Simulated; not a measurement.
FeSi2 (Linzhiite):

```
Fe Si
1.0
     2.68400    0.00000    0.00000
     0.00000    2.68400    0.00000
     0.00000    0.00000    5.12800
Fe Si
1 2
Direct
  0.00000 0.00000 0.00000
  0.50000 0.50000 0.73000
  0.50000 0.50000 0.27000
```

```yaml
Program: an electronic-structure code
Task: relaxation of cell and atoms
Functional: LDA
Potentials_or_basis: built-in PAW
Cutoff: "420 eV (not typed: the program's choice for these potentials)"
k_mesh: 10 × 10 × 5
Occupations: fermi-dirac, width 0.05 eV
Spin: collinear spin, ferromagnetic start
Starting_moments: "[3.0, 0.0, 0.0] μB"
Hubbard_terms: Fe d U = 8 eV
```

At the start: volume 12.31 Å³/atom.

Task: How do energy, volume and symmetry change on relaxing?

Result: It ends after 11 steps and the volume is 14.47 Å³/atom (+17.5 %); space group P4/mmm (No. 123, to 0.05 Å); moment 2.54 μB per cell.

Step by step:
```csv
step,energy change (eV),largest force (eV/Å),volume (Å³)
1,0.0000,1.7834,36.94
2,-0.2605,0.9622,38.94
3,-0.4236,0.5507,41.37
4,-0.4728,0.1221,43.99
5,-0.4784,0.0107,43.30
6,-0.4786,0.0002,43.21
7,-0.4889,0.0002,43.21
8,-0.4892,0.0058,43.38
9,-0.4892,0.0001,43.40
10,-0.4892,0.0002,43.40
11,-0.4892,0.0002,43.40
```

Final structure:
```
Fe Si
1.0
     2.80061    0.00000    0.00000
     0.00000    2.80061    0.00000
     0.00000    0.00000    5.53360
Fe Si
1 2
Direct
  0.00000 0.00000 0.00000
  0.50000 0.50000 0.71045
  0.50000 0.50000 0.28955
```

Caveat: the magnetic or orbital state may not be the lowest; the volume moved by over 15 %; the plane-wave basis is chosen anew once the cell has moved, so the energies of steps on either side of that aren't comparable; the PAW data sets come from PBE, with cores solved anew for the run's functional, which leaves a small shift of forces and pressure; the U is typed as a test and isn't derived for this compound.

The LDA+U cell relaxation behind this (3 atoms in its input) needed 42 s (wall time) on 2 threads of Arm Neoverse V2, with a peak memory of 0.61 GiB. Command: `dft run input.yaml --threads 2 --pin off --max-ram 5632MiB --backend cpu --events-out ev --progress --plain --runs-dir out`. The host was shared, and the program was a development build.
